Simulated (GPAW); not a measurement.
**Al3Cu: relaxation of cell and atoms with PBEsol+D3(BJ)**

The system is Al3Cu.

```
Cu Al
1.0
     2.77841    0.00000    0.00000
     0.00000    2.77841    0.00000
     0.00000    0.00000    7.51340
Cu Al
1 3
Cartesian
  0.0000 0.0000 0.0000
  1.3892 1.3892 5.8145
  1.3892 1.3892 1.6989
  0.0000 0.0000 3.7567
```

The cell comes from a database or a generator and needn't be the stable form of this composition.

- Program: GPAW 26.7.0
- Task: relaxation of cell and atoms
- Functional: PBEsol
- Dispersion: D3(BJ)
- Potentials or basis: PAW data sets generated in the run's folder for this functional
- Cutoff: 600 eV
- Basis: pw
- k mesh: 8 × 8 × 3
- Occupations: fermi-dirac, width 0.05 eV
- Spin: no spin polarisation
- Maxiter: 150
- Optimizer: BFGS
- Fmax: 0.02 eV/Å
- Max steps: 60
- Convergence: density=1e-05 forces=0.0001

| Property | Result |
| --- | --- |
| Relaxed volume | 14.17 Å³/atom |
| Relaxed cell | a = 2.772 Å, b = 2.772 Å, c = 7.380 Å, α = 90.00°, β = 90.00°, γ = 90.00° |
| Space group after relaxing (to 0.05 Å) | P4/mmm (No. 123) |
| Energy gained by relaxing | 4.5 meV/atom |
| Ionic steps | 9 |
| Pressure after relaxing | 0.1 GPa |
| Largest force after relaxing | 0.008 eV/Å |
| Band gap on the k mesh | none (metal or under the smearing width) |
| Dispersion energy per atom | -0.385 eV |

Forces on the atoms (eV/Å):
```
Cu   0.000  0.000  0.000
Al   0.000  0.000  0.008
Al   0.000  0.000 -0.008
Al   0.000  0.000  0.000
```

Step by step:
```csv
step,energy change (eV),largest force (eV/Å),pressure (GPa),volume (Å³)
1,0.0000,0.1512,-2.58,58.00
2,-0.0031,0.1357,-2.31,57.86
3,-0.0153,0.0241,0.22,56.62
4,-0.0154,0.0124,0.06,56.70
5,-0.0156,0.0037,-0.06,56.75
6,-0.0167,0.0274,-0.40,56.91
7,-0.0174,0.0418,-0.46,56.94
8,-0.0179,0.0274,-0.20,56.81
9,-0.0181,0.0080,0.06,56.69
```

Final structure:
```cif
data_structure
_symmetry_space_group_name_H-M 'P 1'
_symmetry_Int_Tables_number 1
_cell_length_a 2.7717
_cell_length_b 2.7717
_cell_length_c 7.3795
_cell_angle_alpha 90.000
_cell_angle_beta 90.000
_cell_angle_gamma 90.000
_cell_volume 56.69
loop_
_atom_site_label
_atom_site_type_symbol
_atom_site_fract_x
_atom_site_fract_y
_atom_site_fract_z
_atom_site_occupancy
Cu1 Cu 0.00000 0.00000 0.00000 1
Al1 Al 0.50000 0.50000 0.77601 1
Al2 Al 0.50000 0.50000 0.22399 1
Al3 Al 0.00000 0.00000 0.50000 1
```

Levels at points of the mesh, in eV from the Fermi level:
```csv
k point,band 7,band 8,band 9,band 10,band 11,band 12,band 13,band 14
"(0.00, 0.00, 0.00)",-3.69,-3.28,-1.50,0.97,6.26,6.54,6.54,7.95
"(0.50, 0.00, 0.00)",-3.77,-3.67,-3.58,-2.32,-1.86,2.97,4.22,4.45
"(0.50, 0.50, 0.00)",-2.69,-0.60,-0.47,0.14,0.14,0.52,0.52,0.63
```

Run time: 2.3 min on 1 thread of Arm Neoverse V2, with other jobs on the host, peak memory 0.3 GiB.

Caveat: with this Cu data set, volumes or pressures lay over 1.5 % or 2 GPa off other programs in two to four cells of ten; the real-space grid changes only in steps as the cell moves; pairwise dispersion overbinds metals, which lowers pressure and volume.
